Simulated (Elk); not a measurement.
# Magneto-optics of MnAu (Pm-3m)

```yaml
crystal:
  lattice:
    - [3.20776, 0.00000, 0.00000]
    - [0.00000, 3.20776, 0.00000]
    - [0.00000, 0.00000, 3.20776]
  atoms:
    - { symbol: Mn, position: [0.50000, 0.50000, 0.50000] }
    - { symbol: Au, position: [0.00000, 0.00000, 0.00000] }
```

The source of the geometry is a structure from the Materials Project; atoms and cell stay fixed.

Settings: LDA, 8×8×8 k mesh, Fermi–Dirac smearing of 0.03 eV. Elk is version 11.2.3 with local patches, all-electron APW+lo. Site moments are integrated in spheres about the atoms. Seed fields start moments on Mn1↑.

Spin–orbit coupling is on, with moments along z. The ground state is converged again, to looser thresholds, on a 12×12×12 mesh, where the moments are read and the optical conductivity of independent particles is summed with a Lorentzian width of 0.3 eV and a Drude term of the same width. θ + iε = −σxy/(σxx √(1 + 4πiσxx/ω)) for light along z, polarised along x, and the spin magnetisation along +z, which has the majority spins' angular momentum along −z.

| ħω (eV) | rotation θ (°) | ellipticity ε (°) | Re σxx (10¹⁵ s⁻¹) | ω Im σxy (10³⁰ s⁻²) |
| --- | --- | --- | --- | --- |
| 0.40 | -0.023 | +0.051 | 8.38 | +0.070 |
| 0.60 | -0.050 | +0.053 | 5.52 | +0.105 |
| 0.80 | -0.068 | +0.047 | 4.03 | +0.098 |
| 1.00 | -0.065 | +0.035 | 3.23 | +0.069 |
| 1.20 | -0.055 | +0.076 | 2.75 | +0.066 |
| 1.40 | -0.116 | +0.118 | 2.54 | +0.096 |
| 1.60 | -0.206 | +0.131 | 2.52 | +0.125 |
| 1.80 | -0.360 | +0.036 | 2.61 | +0.193 |
| 2.00 | -0.352 | -0.179 | 2.67 | +0.202 |
| 2.20 | -0.212 | -0.279 | 2.71 | +0.157 |
| 2.39 | -0.100 | -0.266 | 2.81 | +0.122 |
| 2.59 | -0.076 | -0.240 | 2.96 | +0.127 |
| 2.79 | -0.023 | -0.265 | 3.13 | +0.137 |
| 2.99 | +0.032 | -0.207 | 3.38 | +0.102 |
| 3.19 | -0.031 | -0.178 | 3.54 | +0.134 |
| 3.39 | -0.051 | -0.286 | 3.57 | +0.229 |
| 3.59 | +0.050 | -0.346 | 3.66 | +0.233 |
| 3.79 | +0.072 | -0.373 | 3.78 | +0.276 |
| 3.99 | +0.217 | -0.544 | 4.01 | +0.412 |
| 4.19 | +0.565 | -0.523 | 4.42 | +0.206 |
| 4.39 | +0.817 | -0.251 | 4.93 | -0.486 |
| 4.59 | +0.871 | +0.059 | 5.29 | -1.244 |
| 4.79 | +0.827 | +0.325 | 5.56 | -1.821 |
| 4.99 | +0.751 | +0.524 | 5.73 | -2.166 |
| 5.19 | +0.692 | +0.782 | 5.61 | -2.316 |
| 5.39 | +0.451 | +1.104 | 5.27 | -1.804 |
| 5.59 | +0.039 | +1.274 | 4.94 | -0.795 |
| 5.79 | -0.412 | +1.242 | 4.70 | +0.313 |
| 5.99 | -0.785 | +1.038 | 4.45 | +1.238 |
| 6.19 | -1.088 | +0.775 | 4.19 | +1.863 |
| 6.39 | -1.316 | +0.296 | 4.04 | +2.314 |
| 6.59 | -1.173 | -0.220 | 3.96 | +2.146 |
| 6.78 | -0.847 | -0.494 | 3.87 | +1.595 |
| 6.98 | -0.542 | -0.519 | 3.78 | +1.033 |

Task: What spin and orbital moments go with this spectrum?

Result: Site moments (μB): Mn1 3.73, Au2 0.08. Cell moment 4.00 μB. Orbital moments in the spheres (μB, signed like the spin moments): Mn1 -0.016, Au2 +0.034.

Elk makes no search for lower states. An unnamed-code run of the same cell ends with similar spin moments, but no second code checked the orbital moments or the optical spectrum, which moves with the basis, the empty states and the mesh. Elk adds the coupling by second variation, which makes splittings of heavy p states low. None of this fixes the real material's magnetic order: only patterns that fit the cell were computed, at zero temperature, with a functional that can overstate moments.

The Elk run behind this (2 atoms in its input) took 2.4 min of wall time on 2 threads of AMD EPYC 9R45 (Zen 5). Launch command: `OMP_NUM_THREADS=2 elk`. The host was shared with other jobs, which can slow a run.
